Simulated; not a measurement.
## What DFT gives for Cs2HgO2

```
O Hg Cs
1.0
     0.00000    4.34155    0.00000
     4.34155    0.00000    0.00000
     2.17078    2.17078   -7.24091
O Hg Cs
2 1 2
Direct
  0.13600 0.13600 0.72800
  0.86400 0.86400 0.27200
  0.00000 0.00000 0.00000
  0.34300 0.34300 0.31400
  0.65700 0.65700 0.68600
```

The numbers come from plane-wave PAW DFT: PBE, no spin polarisation, 420 eV, 6×6×6 Γ-centred k points, methfessel-paxton occupations (width 0.0335 eV). Nothing was relaxed.

Problem. What do density and ELF say about some of the short contacts?

Solution. O–Hg at 1.97 Å: least valence density 0.99 e/Å³ and ELF 0.36 there. Cs–O at 3.00 Å: least valence density 0.11 e/Å³ and ELF 0.05 there, a closed-shell (ionic or weak) contact. These are pseudo-fields; inside the PAW spheres they differ from the all-electron ones.

Problem. What is the formation energy?

Solution. -1.02 eV an atom against the elements' usual phases (free molecules for gases, crystals otherwise, with no correction for O₂ or N₂), so it is bound against them; other compounds may still compete. Relaxing would lower it.

Problem. Is the cell too large or too small?

Solution. The pressure is 2.3 GPa (compression positive), so with the atoms held at these fractions the cell would first expand.

Problem. Is there a gap, and of what kind?

Solution. The gap is 2.16 eV, direct at the points sampled.

Origin: a database entry at a rescaled volume. Caveats: no spin-orbit coupling, which can shift this gap by tenths of an eV.

Cost: the run behind this (5 atoms in its input) took 34 s (wall time) on one thread (processor not recorded). The program was a development build.
